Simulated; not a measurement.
Crystal: RbYbO2.

```
CELL_PARAMETERS angstrom
1.70500 0.98438 6.41333
-1.70500 0.98438 6.41333
0.00000 -1.96876 6.41333
ATOMIC_POSITIONS crystal
Yb 0.50000 0.50000 0.50000
Rb 0.00000 0.00000 0.00000
O 0.77700 0.77700 0.77700
O 0.22300 0.22300 0.22300
```

```yaml
Program: an electronic-structure code
Task: single point
Functional: PBE
Potentials_or_basis: built-in PAW
Cutoff: "420 eV (not typed: the program's choice for these potentials)"
k_mesh: 9 × 9 × 9
Occupations: fermi-dirac, width 0.05 eV
Spin: collinear spin, ferromagnetic start
Starting_moments: "[1.0, 0.0, 0.0, 0.0] μB"
```

On this cell: pressure 6.0 GPa; largest force 0.712 eV/Å; net moment 1.00 μB per cell; site moments Yb +0.80; Rb +0.00; O +0.10 μB; band gap on the k mesh none (metal or under the smearing width).

The same run follows on a disturbed copy (atoms moved at random, drawn with an rms of 0.05 Å):

```
CELL_PARAMETERS angstrom
1.70500 0.98438 6.41333
-1.70500 0.98438 6.41333
0.00000 -1.96876 6.41333
ATOMIC_POSITIONS crystal
Yb 0.51733 0.49491 0.48723
Rb 0.00314 0.99905 0.00089
O 0.75984 0.79845 0.76652
O 0.22107 0.22295 0.21637
```

Task: What does the disturbed cell give?

Result: The energy (extrapolated to zero smearing) moves by +12.8 meV/atom; pressure 6.6 GPa; largest force 1.078 eV/Å; net moment 1.00 μB per cell; site moments Yb +0.80; Rb +0.00; O +0.10, +0.09 μB; band gap on the k mesh none (metal or under the smearing width).

Forces in eV/Å, atoms in the order of the input:
```
Yb  -0.538 -0.119 -0.314
Rb  -0.029  0.023 -0.097
O    0.471 -0.052 -0.652
O    0.097  0.148  1.064
```

Stress tensor (GPa, compression positive):
```
 7.23  0.02 -0.74
 0.02  6.76  0.45
-0.74  0.45  5.94
```

Caveats: spin-orbit coupling is left out, which moves the levels of the heavy elements; without U or exact exchange the f levels are misplaced, which can close gaps and shift moments and volumes.

Timing: of two timed runs behind this (PBE single point; inputs of 4 atoms), the shorter took 28 s of wall time and the longer 3.3 min, on 2 threads of Arm Neoverse V1. Launch command: `dft run input.yaml --threads 2 --pin off --max-ram 5120MiB --backend cpu --events-out ev --progress --plain --runs-dir out`. The hosts were shared, and the program was a development build.
